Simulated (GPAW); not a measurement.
Crystal: InAs.

```xyz
4
Lattice="4.3114 0.0000 0.0000 -2.1557 3.7338 0.0000 0.0000 0.0000 7.0888" Properties=species:S:1:pos:R:3 pbc="T T T"
In    0.0000    2.4892    0.0042
In    2.1557    1.2446    3.5486
As    0.0000    2.4892    2.6577
As    2.1557    1.2446    6.2021
```

Measurements of this composition are mostly on another form, of space group No. 216.

```yaml
Program: GPAW 26.7.0
Task: relaxation of cell and atoms
Functional: BP86
Potentials_or_basis: PAW data sets generated in the run's folder for this functional
Cutoff: 600 eV
Basis: pw
k_mesh: 5 × 5 × 3
Occupations: fermi-dirac, width 0.05 eV
Spin: no spin polarisation
```

At the start: pressure 2.1 GPa; volume 28.53 Å³/atom.

How do energy, volume and symmetry change on relaxing?

Over 5 steps the energy falls by 7.4 meV/atom and the volume is 29.69 Å³/atom (+4.1 %); space group P6_3mc (No. 186, to 0.05 Å).

Step by step:
| step | energy change (eV) | largest force (eV/Å) | pressure (GPa) | volume (Å³) |
| --- | --- | --- | --- | --- |
| 1 | 0.0000 | 0.0246 | 2.09 | 114.11 |
| 2 | -0.0057 | 0.0179 | 1.86 | 114.57 |
| 3 | -0.0296 | 0.0262 | 0.10 | 118.46 |
| 4 | -0.0297 | 0.0225 | 0.01 | 118.68 |
| 5 | -0.0297 | 0.0155 | -0.01 | 118.75 |

Final structure:
```
In As
1.0
     4.36995    0.00000    0.00000
    -2.18497    3.78448    0.00000
     0.00000    0.00000    7.18048
In As
2 2
Direct
  0.33333 0.66667 0.00087
  0.66667 0.33333 0.50087
  0.33333 0.66667 0.37463
  0.66667 0.33333 0.87463
```

Caveat: the real-space grid changes only in steps as the cell moves.

Cost: the BP86 cell relaxation behind this (4 atoms in its input) took 69 s of wall time on one thread of Intel Xeon 6975P-C (Granite Rapids). The host was shared with other jobs, which can slow a run.
